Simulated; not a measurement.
# Turned bonded groups in NaBH$_{4}$

These are results of DFT PBE+D3(BJ), scalar-relativistic, plane waves, PAW, not measurements.

Settings: cutoff 420 eV, Γ-centred mesh 6×6×4 on the computed 12-atom cell, Gaussian smearing of 0.02 eV; no spin polarisation for the host; each changed cell takes a mesh and smearing chosen by its own gap and starts from the host's moments or customary ones, or runs without spin. Cells and atoms are relaxed to the nearest stationary point that keeps the symmetry of their start (forces under 0.02 to 0.04 eV/Å, stress under 0.1 to 0.2 GPa); energies are at zero smearing, without zero-point or thermal terms.

First relaxed cell:

```
CELL_PARAMETERS angstrom
4.23800 0.00000 0.00000
0.00000 4.23800 0.00000
0.00000 0.00000 5.76414
ATOMIC_POSITIONS crystal
Na 0.50000 0.50000 0.50000
Na 0.00000 0.00000 0.00000
B 0.50000 0.50000 0.00000
B 0.00000 0.00000 0.50000
H 0.99338 0.23610 0.37855
H 0.00662 0.76390 0.37855
H 0.23610 0.00662 0.62145
H 0.49338 0.26390 0.12145
H 0.26390 0.50662 0.87855
H 0.76390 0.99338 0.62145
H 0.73610 0.49338 0.87855
H 0.50662 0.73610 0.12145
```

After turning one bonded group (molecular ion or hydroxyl) at random and relaxing again (A):

```yaml
crystal:
  lattice:
    - [4.24277, 0.00443, 0.00032]
    - [0.00443, 4.24047, 0.00000]
    - [0.00044, 0.00000, 5.75424]
  atoms:
    - { symbol: Na, position: [0.50105, 0.50015, 0.50026] }
    - { symbol: Na, position: [0.99962, 0.00029, 0.00026] }
    - { symbol: B, position: [0.50002, 0.50014, 0.99995] }
    - { symbol: B, position: [0.99988, 0.99980, 0.49992] }
    - { symbol: H, position: [0.99790, 0.23553, 0.37791] }
    - { symbol: H, position: [0.00215, 0.76317, 0.37885] }
    - { symbol: H, position: [0.23575, 0.00212, 0.62165] }
    - { symbol: H, position: [0.49998, 0.73720, 0.12024] }
    - { symbol: H, position: [0.73793, 0.49653, 0.88094] }
    - { symbol: H, position: [0.76376, 0.99850, 0.62145] }
    - { symbol: H, position: [0.26641, 0.50132, 0.87604] }
    - { symbol: H, position: [0.49554, 0.26524, 0.12252] }
```

After turning one or more bonded groups (molecular ions or hydroxyls) at random and relaxing again (B):

```xyz
12
Lattice="4.2227 0.0002 0.0004 0.0002 4.2303 -0.0012 0.0005 -0.0017 5.9644" Properties=species:S:1:pos:R:3 pbc="T T T"
Na    2.1114    2.1101    2.9925
Na    0.0002   -0.0029    0.0126
B     2.1148    2.1193   -0.0022
B    -0.0031   -0.0037    2.9801
H     0.0746   -1.0024    2.2838
H    -1.0598   -0.0142    3.5894
H     0.9253    0.0130    3.7712
H     2.1583    3.1208   -0.6978
H     3.0510    2.1268    0.7797
H     0.0483    0.9900    2.2740
H     2.1852    1.1284   -0.7105
H     1.0644    2.1012    0.6179
```

The table gives the energy and gap of these cells against the first.

```
 cell  ΔE (meV/atom) space group gap on mesh (eV)
first            0.0     P4_2/nmc              6.29
    A            0.0     P4_2/nmc              6.29
    B           13.7           Cm              6.55
```

Cost: 3 runs of about 1.4 core-minutes in all, on Arm Neoverse V2 (shared hosts).